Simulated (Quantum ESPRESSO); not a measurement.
# TiNi in Quantum ESPRESSO: convergence with k mesh

The system is TiNi.

```
Ni Ti
1.0
     2.98807    0.00000    0.00000
     0.00000    2.98807    0.00000
     0.00000    0.00000    2.98807
Ni Ti
1 1
Direct
  0.99901 0.00182 0.00292
  0.49706 0.50169 0.49514
```

The cell comes from a database or a generator and needn't be the stable form of this composition.

The cell isn't the ideal one: atoms moved at random, drawn with an rms of 0.02 Å.

```yaml
Program: Quantum ESPRESSO 7.5
Task: single point
Functional: PBE
Potentials_or_basis: GBRV 1.5 PBE
Cutoff: 612 eV
Density_cutoff: 4898 eV
k_mesh: 1 × 1 × 1
Occupations: methfessel-paxton, width 0.05 eV
Spin: collinear spin, ferromagnetic start
Starting_moments: "[1.0, 1.0] μB"
```

These are the settings of the first run; the series varies k mesh, with any setting tied to it.

Hardware: 1 thread of Arm Neoverse V2, on a shared host.

Problem. The values tried are 1 × 1 × 1, 2 × 2 × 2, 3 × 3 × 3, 4 × 4 × 4, 5 × 5 × 5, 6 × 6 × 6, 7 × 7 × 7, 8 × 8 × 8, loosest first. From which on does the gap on the mesh stay within 0.01 eV of the tightest run that finished?

Solution. From 2 × 2 × 2 on.

```tsv
k mesh	energy less the tightest run, at zero smearing (meV/atom)	pressure (GPa)	largest force (eV/Å)	absolute moment (μB)	gap on the mesh (eV)	SCF cycles	CPU time (s)	peak memory (GiB)
1 × 1 × 1	-3230.40	-22.78	0.110	2.12	1.616	18	9.1	0.1
2 × 2 × 2	316.64	3.44	0.040	0.00	0.000	30	23	0.11
3 × 3 × 3	not converged	-	-	-	-	-	-	-
4 × 4 × 4	-43.08	2.97	0.098	0.51	0.000	27	54	0.12
5 × 5 × 5	crashed	-	-	-	-	-	-	-
6 × 6 × 6	11.96	3.93	0.112	0.63	0.000	24	130	0.18
7 × 7 × 7	-7.46	3.36	0.115	0.13	0.000	24	190	0.23
8 × 8 × 8	0.00	3.96	0.103	0.00	0.000	26	310	0.29
```

Not settled before the last step: the energy (to 1 meV/atom), the pressure (to 0.1 GPa), the largest force (to 0.005 eV/Å), the absolute moment (to 0.02 μB). Meshes of other sizes hit other points, so gaps and Fermi surfaces needn't settle smoothly. The tightest run that finished is the yardstick and may itself not be fully converged.
